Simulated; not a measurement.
# Settings compared: LaMg2

The input file (plane waves):

```yaml
crystal:
  lattice:
    - [0.0, 4.382061, 4.382061]
    - [4.382061, 0.0, 4.382061]
    - [4.382061, 4.382061, 0.0]
  atoms:
    - { symbol: Mg, position: [0.625, 0.625, 0.625] }
    - { symbol: Mg, position: [0.125, 0.625, 0.625] }
    - { symbol: Mg, position: [0.625, 0.625, 0.125] }
    - { symbol: Mg, position: [0.625, 0.125, 0.625] }
    - { symbol: La, position: [0.0, 0.0, 0.0] }
    - { symbol: La, position: [0.25, 0.25, 0.25] }
  symmetry: { tolerance: 0.0003 }
kpoints:
  mp_grid: { grid: [4, 4, 4], shift: [0, 0, 0] }
magnetization:
  spin_polarized: false
scf:
  occupations: { method: fermi_dirac }
hamiltonian:
  pseudopotentials: { kind: paw }
  xc: pbe
basis:
  ecutwfc: 420
output:
  forces: true
  stress: true
  eigenvalues: true
```

The command:

```bash
dft run input.yaml --threads 1 --pin off --max-ram 2560MiB --backend cpu --events-out ev --progress --plain --runs-dir out
```

Origin of the cell: a database entry, scaled a little.

The smearing width isn't typed, so it takes its default of 0.1 eV.

Output of this run (shortened):

```
Pseudopotentials: kind: paw
Pseudopotential: Mg, paw, valence charge 10, recommended cutoff 420 eV (normal), Mg.paw
Pseudopotential: La, paw, valence charge 11, recommended cutoff 420 eV (normal), La.paw
Functional definition: PBE
  exchange = pbe_x(kappa = kappa, mu = beta*pi^2/3)
  correlation = pbe_c(beta = beta)
Crystal: 6 atoms, lattice volume = 168.293 Å³
Basis set: ecut = 420 eV, 3287 PW (Γ), exchange–correlation on 90×90×90 points (8 copies of the dense FFT grid, shifted against one another)
Bands: 38, of which v1, the nominal top of the filled ones, is band 31 counted from 1 (30 counted from 0)
Symmetry: 48 space group operations
Space group: Fd-3m (ITA 227), of the structure as read, at distance tolerance 1.7e-3 Å
k-points: 8 of 64
[… 4 lines left out …]
Initial density: superposition of atomic densities (neutral atoms: chi_scale 0, normalization atom), corrected by the library's trained network
Functional: x = pbe(κ = 0.804, μ = 0.219515), c = pbe(β = 0.066725)
SCF iter   1: F=—  HF=-20196.213023 eV  Δρ=9.28e-4  dr2=1.16e-3
SCF iter   2: F=—  HF=-20196.212638 eV  Δρ=5.43e-4  dr2=3.05e-4
SCF iter   3: F=—  HF=-20196.212959 eV  Δρ=1.28e-4  dr2=4.20e-5
SCF iter   4: F=—  HF=-20196.213011 eV  Δρ=5.61e-5  dr2=9.10e-6
SCF iter   5: F=—  HF=-20196.213010 eV  Δρ=1.68e-5  dr2=8.16e-7
SCF iter   6: F=-20196.213010 eV  HF=-20196.213010 eV  Δρ=2.98e-6  dr2=2.68e-8
SCF 1 converged in 6 iterations: F = -20196.213010 eV  dr2 = 2.68e-8
SCF converged after 6 iterations
Free energy (F): -20196.213010 eV
Harris-Foulkes:  -20196.213010 eV  (|F-HF|=9.03e-9)
Internal energy: -20195.975379 eV  (E = F + TS)
E sigma→0 (E₀):  -20196.094194 eV
Entropy (-TS):   -0.237631 eV (-39.605 meV/atom)
Fermi energy:    7.794041 eV
--- Per-component energies (eV) ---
  E_band       = -1490.555511
  E_kinetic    = 682.365952
  E_local      = -7334.183931  (includes V_loc(G=0)·N_el)
  E_nonlocal   = 572.706816
  E_hartree    = 2633.216387
  E_xc         = -391.280102
  E_vxc        = -440.302848  (∫ρ·V_xc dr)
  E_paw        = -12001.347613  (= ΣΔE_a)
  E_vpaw       = -237.577799  (= ΣTr[D̂ρ^β])
  E_aug_tail   = -0.000024  (compensation charges beyond the density's cutoff)
  E_ewald      = -4357.452863
  E_smearing   = -0.237631  (= −TS)
  Σ components = -20196.213010   (vs F -20196.213010, Δ=0.00e0)
--- Forces (eV/Å), atoms counted from 1 ---
  atom   1  Mg     0.000000     0.000000     0.000000
  atom   2  Mg     0.000000    -0.000000     0.000000
  atom   3  Mg     0.000000    -0.000000    -0.000000
  atom   4  Mg     0.000000    -0.000000    -0.000000
  atom   5  La    -0.000000     0.000000    -0.000000
  atom   6  La     0.000000     0.000000     0.000000
  max |Σ_I F_I| component: 0.0 eV/Å
--- Stress (GPa, compression-positive) ---
        0.432989       0.000000      -0.000000
        0.000000       0.432989       0.000000
        0.000000      -0.000000       0.432989
  P = ⅓ Tr σ = 0.4330 GPa (4.330 kbar)
```

The same input was run again with these changes:

1. `basis.ecutrho_ratio` default → 12
2. `scf.occupations.method` fermi_dirac → cold; `scf.occupations.width` default → 0.001; `crystal.symmetry` { tolerance: 0.0003 } → { detect: false }
3. `hamiltonian.hubbard` default → { sites: [{ species: La, l: f, u_eff: 6.0 }], double_counting: amf }; `scf.mixing.preconditioner` default → kerker; typed moments: none
4. `basis.ecutwfc` 420 → "33.1 Ry"; `scf.initial_density.chi_scale` default → 0.1

```csv
run,end,SCF iterations,P (GPa),max force component (eV/Å),moment (μB),ΔE(σ→0) (meV/atom)
base,converged,6,0.43,0.000,–,0
1,converged,6,0.43,0.000,–,0.00
2,converged,9,0.29,0.000,–,1.23
3,converged,8,0.43,0.000,–,–
4,converged,8,0.43,0.000,–,-0.07
```

Energies are compared only where functional, datasets, charge and starting cell are the same.

Caveats of the base run: no spin-orbit coupling, though heavy elements are present; the k mesh is coarse if the cell is a metal.

Time of the base run: 5.9 s on 1 thread of Intel(R) Xeon(R) Platinum 8375C CPU @ 2.90GHz (Ice Lake), on a shared host, peak memory 0.47 GiB, from the program's own first density.
